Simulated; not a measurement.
Calculated with an electronic-structure code: SrGaSiH, single run

The command:

```bash
dft run input.yaml --threads 1 --pin off --max-ram 2560MiB --backend cpu --events-out ev --progress --plain --runs-dir out
```

The input file (plane waves):

```yaml
crystal:
  lattice:
    - [2.091342, 3.62231, 0.0]
    - [-2.091342, 3.62231, 0.0]
    - [0.0, 0.0, 4.996032]
  atoms:
    - { symbol: Sr, position: [0.0, 0.0, 0.0] }
    - { symbol: Ga, position: [0.6667, 0.6666, 0.5494] }
    - { symbol: H, position: [0.6667, 0.6666, 0.9031] }
    - { symbol: Si, position: [0.3333, 0.3334, 0.4444] }
  symmetry: { tolerance: 0.0003 }
kpoints:
  mp_grid: { grid: [5, 5, 4], shift: [0, 0, 0] }
magnetization:
  spin_polarized: false
scf:
  occupations: { method: fermi_dirac }
hamiltonian:
  pseudopotentials: { kind: paw }
  xc: pbe
basis:
  ecutwfc: "800 eV"
output:
  forces: true
  stress: true
  eigenvalues: true
  write_density: true
  write_potential: true
  elf: true
  volumetric_format: npy
```

Origin of the cell: a database entry, scaled a little.

The smearing width isn't typed, so it takes its default of 0.1 eV.

Output (shortened):

```
SCF iter   1: F=—  HF=-7980.558134 eV  Δρ=2.32e-3  dr2=4.42e-3
SCF iter   2: F=—  HF=-7980.557375 eV  Δρ=1.34e-3  dr2=1.34e-3
SCF iter   3: F=—  HF=-7980.557522 eV  Δρ=6.55e-4  dr2=2.74e-4
SCF iter   4: F=—  HF=-7980.557303 eV  Δρ=1.58e-4  dr2=2.79e-5
SCF iter   5: F=—  HF=-7980.557356 eV  Δρ=5.45e-5  dr2=2.81e-6
SCF iter   6: F=—  HF=-7980.557357 eV  Δρ=1.38e-5  dr2=1.48e-7
SCF iter   7: F=-7980.557357 eV  HF=-7980.557357 eV  Δρ=2.59e-6  dr2=4.52e-9
SCF 1 converged in 7 iterations: F = -7980.557357 eV  dr2 = 4.52e-9
SCF converged after 7 iterations
Free energy (F): -7980.557357 eV
Harris-Foulkes:  -7980.557357 eV  (|F-HF|=1.66e-10)
Internal energy: -7980.554500 eV  (E = F + TS)
E sigma→0 (E₀):  -7980.555929 eV
Entropy (-TS):   -0.002857 eV (-0.714 meV/atom)
Fermi energy:    8.125806 eV
--- Per-component energies (eV) ---
  E_band       = -142.202460
  E_kinetic    = 414.709520
  E_local      = -2856.183649  (includes V_loc(G=0)·N_el)
  E_nonlocal   = 652.692770
  E_hartree    = 1189.690609
  E_xc         = -307.141658
  E_vxc        = -279.233055  (∫ρ·V_xc dr)
  E_paw        = -5195.857349  (= ΣΔE_a)
  E_vpaw       = -453.570799  (= ΣTr[D̂ρ^β])
  E_aug_tail   = 0.000004  (compensation charges beyond the density's cutoff)
  E_ewald      = -1878.464747
  E_smearing   = -0.002857  (= −TS)
  Σ components = -7980.557357   (vs F -7980.557357, Δ=0.00e0)
--- Forces (eV/Å), atoms counted from 1 ---
  atom   1  Sr     0.000000     0.000000    -0.003287
  atom   2  Ga    -0.000000    -0.000000    -0.011436
  atom   3  H      0.000000     0.000000     0.004983
  atom   4  Si     0.000000     0.000000     0.009731
  max |Σ_I F_I| component: 9.64e-6 eV/Å
--- Stress (GPa, compression-positive) ---
        0.428823      -0.000000       0.000000
        0.000000       0.428823      -0.000000
        0.000000      -0.000000      -0.234531
  P = ⅓ Tr σ = 0.2077 GPa (2.077 kbar)
```

Time: 3.1 s of wall time on 1 CPU thread(s) of a shared host, from the program's own first density.
